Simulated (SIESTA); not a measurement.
## CoPd under changes of volume

One of the cells (13.203 Å³/atom); the others are scaled copies at fixed shape and fractional positions:

```
Pd Co
1.0
     1.33690    0.77186    4.26510
    -1.33690    0.77186    4.26510
     0.00000   -1.54372    4.26510
Pd Co
1 1
Direct
  0.50000 0.50000 0.50000
  0.00000 0.00000 0.00000
```

The cell comes from a database or a generator and needn't be the stable form of this composition.

```yaml
Program: SIESTA 5.4.2
Functional: PBEsol
Potentials_or_basis: PseudoDojo 0.4 standard (PBEsol files)
Basis: DZP (energy shift 0.003 Ry; two zetas on semicore shells)
Grid_cutoff: 800 Ry
Energy_shift: 0.003 Ry
k_mesh: 11 × 11 × 11
Occupations: fermi-dirac, width 0.05 eV
Spin: collinear spin, ferromagnetic start
Starting_moments: "[0.0, 2.0] μB"
```

```tsv
volume (Å³/atom)	energy over the lowest point (meV/atom)	pressure (GPa)	moment (μB per cell)
12.665	0.00	2.2	2.17
12.934	0.29	-2.3	2.17
13.203	7.99	-6.6	2.18
13.742	41.95	-13.1	2.19
14.012	?	?	?
```

Task: What does the run at 14.012 Å³/atom give?

Result: Energy over the lowest point 66.59 meV/atom; pressure -16.0 GPa; moment 2.19 μB per cell.

Worked out: A Birch-Murnaghan fit of order 2 (a polynomial in V^(-2/3)) to the other rows has its minimum at 12.78 Å³/atom with B0 = V·E''(V) = 216 GPa at fixed shape and positions, which overstates the stiffness. It gives 67.22 meV/atom at 14.012 Å³/atom, against the run's 66.59, and -dE/dV = -16.5 GPa, against -16.0. A straight line through the other rows of the moment, of slope 0.0202 μB per Å³/atom, extrapolates to 2.20 μB, against the run's 2.19.

Energies are extrapolated to zero smearing.

Caveats: short orbitals over semicore shells can move pressures by several GPa; the basis of atomic orbitals isn't converged, which shifts pressures, moduli and gaps.

Timing: 5 timed runs behind this (PBEsol single point; inputs of 2 atoms) took 5.1 to 6.2 min of wall time each (median 5.5 min), on one thread of Intel Xeon 6975P-C (Granite Rapids). Launch command of the longest: `siesta < CoPd.fdf > CoPd.out 2>&1`. The hosts were shared with other jobs.
